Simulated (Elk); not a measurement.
**HfB2: Kohn–Sham core eigenvalues**

```
Hf B
1.0
     3.13268    0.00000    0.00000
    -1.56634    2.71298    0.00000
     0.00000    0.00000    3.47921
Hf B
1 2
Direct
  0.00000 0.00000 0.00000
  0.33333 0.66667 0.50000
  0.66667 0.33333 0.50000
```

Atoms are numbered in the order listed.

Structure from Materials Project entry mp-1994 (possibly hypothetical), not relaxed further.

The calculation used Elk 11.2.3 with local patches, DFT, PBE, all-electron APW+lo, Dirac cores, scalar-relativistic bands.

Settings: a Γ-centred 11×11×8 k mesh, Fermi–Dirac smearing of 0.0816 eV, R·Kmax = 8 on the mean sphere radius, lmax = 10, no spin polarisation; no run of a second program bears this one out, and levels, gaps and moments can depend on Elk's basis and start.

Levels are Kohn–Sham eigenvalues in eV below the Fermi level. Cores are solved by the Dirac equation on point nuclei, without Breit or QED terms; the bands are scalar-relativistic. These are initial-state values: measured binding energies are usually larger (except deep s levels of the heaviest atoms), while splittings and shifts carry over better.

B2 (sphere radius 1.56 bohr, 3.48 e inside): 1s 173.44

**Question.** List the core levels of Hf1.

**Answer.** 1s 65197.0, 2s 11138.6, 2p1/2 10637.0, 2p3/2 9445.0, 3s 2534.0, 3p1/2 2311.8, 3p3/2 2056.4, 3d3/2 1680.83, 3d5/2 1625.12, 4s 506.43, 4p1/2 415.43, 4p3/2 356.97, 4d3/2 207.55, 4d5/2 196.84.

**Question.** What are the spin–orbit splittings of the core shells of Hf1?

**Answer.** 2p 1192.0 eV, 3p 255.4 eV, 3d 55.7 eV, 4p 58.5 eV, 4d 10.7 eV.

Time and hardware: the Elk run behind this (3 atoms in its input) took 3 min (wall time) on one thread (processor not recorded).
